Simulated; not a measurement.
Input and command of a calculation (plane waves; scalar-relativistic PAW potentials unless the input names others):

```yaml
crystal:
  lattice:
    - [0.0, 0.0, 5.5407482902]
    - [-4.8541924762, 0.0, 2.7703741451]
    - [0.0, -3.5721008751, 2.7703741451]
  atoms:
    - { symbol: Ga, position: [0.6678125796, 0.6666666667, 0.0] }
    - { symbol: Ga, position: [0.0011459129, 0.0, 0.0] }
    - { symbol: Ga, position: [0.3344792463, 0.3333333333, 0.0] }
    - { symbol: "N", position: [0.3322207437, 0.6666666667, 0.0] }
    - { symbol: "N", position: [0.6655540771, 0.0, 0.0] }
    - { symbol: "N", position: [-0.0011125896, 0.3333333333, 0.0] }
basis:
  ecutwfc: 420
kpoints:
  mp_grid: { grid: [8, 8, 8] }
hamiltonian:
  xc: pbe
scf:
  occupations: { method: gaussian, width: 0.02 }
  max_iter: 60
output:
  forces: true
  eigenvalues: true
  stress: true
total_charge: -6
```

```bash
dft run input.yaml --threads 1 --pin off --max-ram 2560MiB --backend cpu --events-out ev --progress --plain --runs-dir out
```

Abridged log:
```
Basis set: ecut = 420 eV, 1891 PW (Γ), exchange–correlation on 80×80×64 points (8 copies of the dense FFT grid, shifted against one another)
Bands: 36, of which v1, the nominal top of the filled ones, is band 30 counted from 1 (29 counted from 0)
Symmetry: 12 space group operations
k-points: 95 of 512 (time reversal used)
SCF iter   1: F=—  HF=-12555.060282 eV  |F-HF|=—  |Δ(HF+E_count)|=         —  Δρ=1.18e0  dr2=8.47e2  ethr=1.77e-3  ⟨swp⟩=7.5  Hψ=15846  notcnv=0
SCF iter   2: F=—  HF=-12496.982940 eV  |F-HF|=—  |Δ(HF+E_count)|=    5.81e1  Δρ=4.52e-1  dr2=1.18e2  ethr=1.77e-3  ⟨swp⟩=4.8  Hψ=17951  notcnv=0  defer=111
SCF iter   3: F=—  HF=-12452.889204 eV  |F-HF|=—  |Δ(HF+E_count)|=    4.41e1  Δρ=1.84e-1  dr2=1.95e1  ethr=1.77e-3  ⟨swp⟩=4.8  Hψ=12162  notcnv=0  defer=136
SCF iter   4: F=—  HF=-12445.919255 eV  |F-HF|=—  |Δ(HF+E_count)|=    6.97e0  Δρ=7.88e-2  dr2=3.07e0  ethr=1.77e-3  ⟨swp⟩=3.8  Hψ=10622  notcnv=0  defer=125
SCF iter   5: F=—  HF=-12447.181005 eV  |F-HF|=—  |Δ(HF+E_count)|=    1.26e0  Δρ=4.10e-2  dr2=7.98e-1  ethr=1.77e-3  ⟨swp⟩=3.4  Hψ=7552  notcnv=0  defer=122
SCF iter   6: F=—  HF=-12447.429086 eV  |F-HF|=—  |Δ(HF+E_count)|=   2.48e-1  Δρ=1.30e-2  dr2=9.91e-2  ethr=1.33e-3  ⟨swp⟩=3.0  Hψ=6674  notcnv=0  defer=123
SCF iter   7: F=—  HF=-12447.412695 eV  |F-HF|=—  |Δ(HF+E_count)|=   1.64e-2  Δρ=7.69e-3  dr2=3.32e-2  ethr=1.65e-4  ⟨swp⟩=3.2  Hψ=6095  notcnv=0  defer=124
SCF iter   8: F=—  HF=-12447.405165 eV  |F-HF|=—  |Δ(HF+E_count)|=   7.53e-3  Δρ=3.08e-3  dr2=5.52e-3  ethr=5.54e-5  ⟨swp⟩=3.2  Hψ=6414  notcnv=0  defer=122
SCF iter   9: F=—  HF=-12447.403227 eV  |F-HF|=—  |Δ(HF+E_count)|=   1.94e-3  Δρ=6.63e-4  dr2=2.50e-4  ethr=9.20e-6  ⟨swp⟩=2.2  Hψ=6498  notcnv=0  defer=121
SCF iter  10: F=—  HF=-12447.403170 eV  |F-HF|=—  |Δ(HF+E_count)|=   5.66e-5  Δρ=2.29e-5  dr2=4.04e-7  ethr=4.17e-7  ⟨swp⟩=2.0  Hψ=5892  notcnv=0  defer=121
SCF iter  11: F=—  HF=-12447.403172 eV  |F-HF|=—  |Δ(HF+E_count)|=   1.19e-6  Δρ=3.27e-6  dr2=7.79e-9  ethr=1.67e-10  ⟨swp⟩=11.6  Hψ=18353  notcnv=0
SCF iter  12: F=-12447.403172 eV  HF=-12447.403172 eV  |F-HF|=7.28e-11  |Δ(HF+E_count)|=   1.42e-9  Δρ=4.99e-7  dr2=1.94e-10  ethr=1.30e-11  ⟨swp⟩=2.0  Hψ=10025  notcnv=0
SCF 1 converged in 12 iterations: F = -12447.403172 eV  dr2 = 1.94e-10
SCF converged after 12 iterations
Free energy (F): -12447.403172 eV
Harris-Foulkes:  -12447.403172 eV  (|F-HF|=7.28e-11)
Internal energy: -12447.402806 eV  (E = F + TS)
E sigma→0 (E₀):  -12447.402989 eV
Entropy (-TS):   -0.000366 eV (-0.061 meV/atom)
Fermi energy:    9.737681 eV
--- Forces (eV/Å), atoms counted from 1 ---
  atom   1  Ga     0.00000000     0.00000000    -0.23378982
  atom   2  Ga     0.00000000     0.00000000    -0.23378982
  atom   3  Ga     0.00000000     0.00000000    -0.23378982
  atom   4  N      0.00000000     0.00000000     0.23378877
  atom   5  N      0.00000000     0.00000000     0.23378877
  atom   6  N      0.00000000     0.00000000     0.23378877
--- Stress (GPa, compression-positive) ---
       11.352482       0.000000       0.000000
        0.000000      -8.701575       0.000000
        0.000000       0.000000      14.248407
  P = ⅓ Tr σ = 5.6331 GPa (56.331 kbar)
```

Task: What should be changed?

Result: The fault is a net charge on a solid that should be neutral, 6 electrons a cell too many, offset by a uniform background, so that energy and pressure hang on that convention (total_charge: not typed → -6, the first being the value of the sound run). Setting it back cures it. The run converged all the same, with a total energy on another zero, pressure 5.63 GPa (with the neutralising background of the charged cell), largest force 0.234 eV/Å, no gap on the mesh, so convergence alone doesn't show that an input is right. A reference run on usual settings, whose relaxation ended at this geometry, converged, and the end of its own relaxation has pressure -0.05 GPa, largest force 0.001 eV/Å, gap on the mesh 1.14 eV.

The run took 22 s on 1 thread of Intel(R) Xeon(R) 6975P-C (Granite Rapids), with other jobs on the host, peak memory 0.52 GiB.